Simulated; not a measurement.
# One input, then a changed one: LiPt

First run: DFT, r2SCAN, PAW with the program's default frozen-core files, scalar-relativistic.

Command: `dft run input.yaml --threads 1 --pin off --max-ram 2048MiB --backend cpu --events-out ev --progress --plain --runs-dir out` It took 21 s on 1 thread of Intel(R) Xeon(R) Platinum 8488C (Sapphire Rapids), on a shared host, peak memory 0.46 GiB.

```yaml
crystal:
  lattice:
    - [2.584147751, 0.0, 0.0]
    - [-1.2920738755, 2.2379375995, 0.0]
    - [0.0, 0.0, 4.0031555704]
  atoms:
    - { symbol: Li, position: [0.0, 0.0, 0.5] }
    - { symbol: Pt, position: [0.6666666667, 0.3333333333, 0.0] }
kpoints:
  mp_grid: { grid: [15, 15, 9] }
scf:
  occupations: { method: fermi_dirac, width: 0.05 }
hamiltonian:
  xc: r2scan
  pseudopotentials: { kind: paw }
output:
  forces: true
  stress: true
relax:
  f_tol: 0.01
  max_steps: 30
  cell: { stress_tol: 0.1, fix: [volume] }
```

The base volume is that of a database entry, so it needn't be at zero pressure; the structure needn't be the stable phase, at rest or compressed.

This run: shape and atoms relaxed at 0.85 of the base cell's volume.

It converges in 23 SCF iterations over all geometries at a pressure of 26.8 GPa, ending at 11.58 Å³/atom, cutoff 500 eV.

The input is then changed:

```diff
   occupations: { method: fermi_dirac, width: 0.05 }
+  algorithm: density_mixing
 hamiltonian:
   pseudopotentials: { kind: paw }
+  hubbard: { sites: [{ species: Pt, l: d, u_eff: 1.0 }], double_counting: fll }
 output:
   cell: { stress_tol: 0.1, fix: [volume] }
+basis:
+  ecutwfc: "800 eV"
```

Problem. What does the second run give?

Solution. It converges in 28 SCF iterations over all geometries at a pressure of 26.3 GPa, ending at 11.58 Å³/atom, cutoff 800 eV. More than one line changes, and not each need have an effect.
